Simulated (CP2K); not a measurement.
BaO:

```
Ba O
1.0
     3.88909    0.00000    0.00000
     1.94454    3.36805    0.00000
     1.94454    1.12268    3.17543
Ba O
1 1
Direct
  0.00000 0.00000 0.00000
  0.50000 0.50000 0.50000
```

Base run:

```yaml
Program: CP2K 2026.2
Functional: PBEsol
Potentials_or_basis: GTH_SOC_POTENTIALS Ba GTH-PBE-q10, O GTH-PBE-q6; DZVP-MOLOPT-SR-GTH basis
Density_cutoff: 8163 eV
k_mesh: 8 × 8 × 8
Occupations: fermi-dirac, width 0.05 eV
Spin: spin-orbit coupling, no magnetisation
```

Its results: pressure 2.6 GPa.

The run is repeated on the same cell with these changes: functional from PBEsol to PBE. What comes out?

Pressure 5.6 GPa.

PBE binds less tightly than PBEsol, so the same cell stands under more pressure.

Caveats: the basis of atomic orbitals isn't converged, which shifts pressures, moduli and gaps; the potentials were made for another functional, which shifts forces and pressure (some runs).

Wall time of the runs with 2 atoms in the input: PBEsol band structure with spin-orbit coupling, 41 s; PBE band structure with spin-orbit coupling, 45 s. They ran on one thread of Arm Neoverse V2. Each time covers all that its run computed. The hosts were shared, so the times are rough.
